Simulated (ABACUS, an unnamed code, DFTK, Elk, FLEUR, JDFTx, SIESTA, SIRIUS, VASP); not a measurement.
**NaF: 10 runs at one level of theory**

```
Na F
1.0
     0.00000    2.32000    2.32000
     2.32000    0.00000    2.32000
     2.32000    2.32000    0.00000
Na F
1 1
Cartesian
  0.0000 0.0000 0.0000
  2.3200 2.3200 2.3200
```

Alike in all runs: task equation of state; functional PBEsol; k mesh 10 × 10 × 10; occupations fermi-dirac, width 0.05 eV; no spin polarisation; no spin-orbit coupling.

```csv
program and potentials,plane-wave cutoff (eV),notes,equilibrium volume (Å³/atom),bulk modulus (GPa)
"DFTK, PseudoDojo SR PBEsol 0.4.1 standard (PBEsol)",1197,-,12.39,48.5
"ABACUS, PseudoDojo NC SR 0.4.1 PBEsol standard, plane waves",1211,-,12.39,48.5
"SIRIUS, all-electron FP-LAPW, apw+lo standard",-,-,12.39,49.0
"JDFTx, PseudoDojo-SR-PBEsol-0.4.1-standard with smoothed tails",1197,-,12.39,48.5
"FLEUR, all-electron, FLAPW",-,-,12.40,48.5
"unnamed code, all-electron LAPW, scalar-relativistic",-,-,12.40,48.5
"SIRIUS, PseudoDojo 0.4.1 PBEsol standard (scalar relativistic)",1202,-,12.39,48.5
"SIESTA, files PseudoDojo sr-pbesol-0.4.1-standard, DZP (energy shift 0.003 Ry; two zetas on semicore shells)",-,atomic basis,12.30,51.4
"VASP, PBE PAW files F, Na_pv, 520 eV",520,potentials made for PBE,12.46,48.5
"Elk, all-electron APW+lo, large basis",-,-,?,?
```

Estimate from the other rows what the run with Elk, all-electron APW+lo, large basis gave.

Equilibrium volume 12.41 Å³/atom; bulk modulus 48.5 GPa. The other rows, which needn't bracket it: equilibrium volume 12.30 to 12.46; bulk modulus 48.5 to 51.4.

Cost: PBEsol equation of state in the unnamed code, 38 s on one thread. The times give a sense of scale. The hosts were shared, so the times are rough. The unnamed code was a development build.
